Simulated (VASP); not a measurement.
Runs of VASP 6.6.1 on HfS2. It takes space group P-3m1 (No. 164, trigonal). Conventional cell: a = 3.640 Å, b = 3.640 Å, c = 6.056 Å, α = 90.00°, β = 90.00°, γ = 120.00°. Around Hf (site symmetry -3m) lie 6 S at 2.54 Å. S (site symmetry 3m) is surrounded by 3 Hf at 2.54 Å. The cell is a database's computed one.

| task | potentials or basis | cell | cutoff (eV) | smearing | gap on the mesh (eV) | pressure (GPa) | relaxed volume (Å³/atom) | largest force (eV/Å) |
| --- | --- | --- | --- | --- | --- | --- | --- | --- |
| band structure | VASP PAW PBE potentials, release 54 (Hf, S) | as given | 500 | fermi-dirac 0.05 eV | (c) | (b) | - | 0.12 |
| relaxation of cell and atoms | VASP PAW PBE potentials, release 54 (Hf_pv, S) | relaxed | 600 | fermi-dirac 0.05 eV | 1.26 | 0.0 | 25.62 | - |
| relaxation of cell and atoms | VASP PAW PBE potentials, release 54 (Hf, S) | relaxed | 580 | fermi-dirac 0.05 eV | 1.22 | 0.0 | (a) | - |
| single point | VASP PAW PBE potentials, release 64 (Hf_pv, S) | as given | 520 | gaussian 0.029 eV | 1.22 | 1.3 | - | 0.15 |
| band structure | VASP PAW PBE potentials, release 54 (Hf_pv, S) | as given | 520 | fermi-dirac 0.05 eV | 1.22 | - | - | - |

Alike in all rows: level PBE; no spin polarisation; k mesh 8 × 8 × 5.

Task: Fill in the values left out.

Result: (a) 25.42; (b) 0.9; (c) 1.20.

Caveats: spin-orbit coupling is left out, which moves the levels of the heavy elements; this functional lacks dispersion, which binds the layers, so the pressure and a relaxed spacing across them are unreliable; an odd mesh through Γ misses points on the zone boundary, where band edges often lie (some runs).

A k mesh can miss the band edges, and the runs leave out spin-orbit coupling on Hf.

The runs don't all hold the same shells in valence.

Wall-clock times with 3 atoms in the input: PBE single point, 31 s; PBE band structure (2 runs), 35 to 66 s each; PBE cell relaxation (2 runs), 4.4 to 4.8 min each. They ran on one MPI rank of Intel Xeon Platinum 8488C (Sapphire Rapids). Launch command: `mpirun -np 1 vasp_std > vasp.out`. The times give a sense of scale, and aren't a controlled comparison. The hosts were shared with other jobs.
